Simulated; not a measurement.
Density of states of YMg (Pm-3m, a = 3.803 Å, b = 3.803 Å, c = 3.803 Å, α = 90.00°, β = 90.00°, γ = 90.00°), in states per eV and primitive cell, averaged over bins of 0.5 eV. All numbers below come from an electronic-structure code, DFT PBE, scalar-relativistic, plane waves, PAW.

Plane waves to 420 eV, a k mesh through Γ of 12×12×12 on the computed 2-atom cell and Gaussian smearing (0.10 eV); no spin polarisation.

The cell is relaxed at this level. The states (both spins) are summed by tetrahedra on a 18×18×18 mesh at the self-consistent density. Energies are bin centres; the table starts no lower than −8 eV and ends at 6 eV, or lower where the solved bands end.

It is a metal at this level.

| E − E_F (eV) | total | Y 4d | Y 5s | Mg 3s |
| --- | --- | --- | --- | --- |
| -5.30 | 0.14 | 0.00 | 0.08 | 0.06 |
| -4.80 | 0.27 | 0.00 | 0.15 | 0.11 |
| -4.30 | 0.38 | 0.02 | 0.19 | 0.16 |
| -3.80 | 0.50 | 0.05 | 0.22 | 0.22 |
| -3.30 | 0.66 | 0.11 | 0.24 | 0.29 |
| -2.80 | 1.10 | 0.36 | 0.18 | 0.52 |
| -2.30 | 0.94 | 0.49 | 0.12 | 0.29 |
| -1.80 | 0.70 | 0.36 | 0.18 | 0.12 |
| -1.30 | 1.10 | 0.60 | 0.32 | 0.09 |
| -0.80 | 1.92 | 1.34 | 0.28 | 0.07 |
| -0.30 | 2.00 | 1.54 | 0.03 | 0.04 |
| 0.20 | 1.94 | 1.51 | 0.01 | 0.04 |
| 0.70 | 1.21 | 1.01 | 0.03 | 0.02 |
| 1.20 | 2.14 | 1.74 | 0.21 | 0.03 |
| 1.70 | 2.76 | 2.24 | 0.19 | 0.04 |
| 2.20 | 3.47 | 2.73 | 0.11 | 0.07 |
| 2.70 | 1.73 | 1.23 | 0.02 | 0.06 |
| 3.20 | 0.98 | 0.78 | 0.00 | 0.06 |
| 3.70 | 0.35 | 0.22 | 0.01 | 0.09 |

The columns after the total are the Löwdin projections on the occupied valence shells of the potentials. The rest of the total lies in shells that are empty in the free atom, which aren't projected, and between the atoms.

Cost: 1 run of about 0.3 core-minutes, on Arm Neoverse V1 (shared hosts).